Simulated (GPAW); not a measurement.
**MgCo3C in GPAW: convergence with k mesh**

MgCo3C:

```xyz
5
Lattice="3.7624 0.0000 0.0000 0.0000 3.7624 0.0000 0.0000 0.0000 3.7624" Properties=species:S:1:pos:R:3 pbc="T T T"
Co    1.8812    1.8812    0.0000
Co    1.8812    0.0000    1.8812
Co    0.0000    1.8812    1.8812
Mg    0.0000    0.0000    0.0000
C     1.8812    1.8812    1.8812
```

The cell comes from a database or a generator and needn't be the stable form of this composition.

| Property | Result |
| --- | --- |
| Program | GPAW 26.7.0 |
| Task | convergence study |
| Functional | PBE |
| Potentials or basis | GPAW PAW data sets (gpaw-data 1.2.1) |
| Cutoff | 800 eV |
| Basis | pw |
| k mesh | 2 × 2 × 2 |
| Occupations | fermi-dirac, width 0.05 eV |
| Spin | collinear spin, ferromagnetic start |
| Starting moments | [2.0, 2.0, 2.0, 0.0, 0.0] μB |

These are the settings of the first run; the series varies k mesh, with any setting tied to it.

Hardware: 1 thread of Arm Neoverse V1, on a shared host.

Problem. The values tried are 2 × 2 × 2, 3 × 3 × 3, 4 × 4 × 4, 5 × 5 × 5, 6 × 6 × 6, 7 × 7 × 7, 8 × 8 × 8, 10 × 10 × 10, loosest first. From which on does the largest site moment stay within 0.02 μB of the tightest run that finished?

Solution. From 5 × 5 × 5 on.

```tsv
k mesh	energy less the tightest run, at zero smearing (meV/atom)	pressure (GPa)	largest site moment (μB)	SCF cycles	CPU time (s)	peak memory (GiB)
2 × 2 × 2	128.15	3.65	0.48	18	32	0.2
3 × 3 × 3	-2.22	2.40	0.25	16	29	0.2
4 × 4 × 4	6.35	2.89	0.36	15	58	0.22
5 × 5 × 5	-0.35	2.99	0.41	16	60	0.22
6 × 6 × 6	0.30	2.89	0.39	15	110	0.26
7 × 7 × 7	-0.16	2.92	0.41	15	100	0.26
8 × 8 × 8	-0.11	2.87	0.39	15	180	0.32
10 × 10 × 10	0.00	2.90	0.40	14	270	0.41
```

Against the tightest run, the energy stays within 1 meV/atom from 5 × 5 × 5 on; the pressure stays within 0.1 GPa from 4 × 4 × 4 on. Meshes of other sizes hit other points, so gaps and Fermi surfaces needn't settle smoothly. The tightest run that finished is the yardstick and may itself not be fully converged.
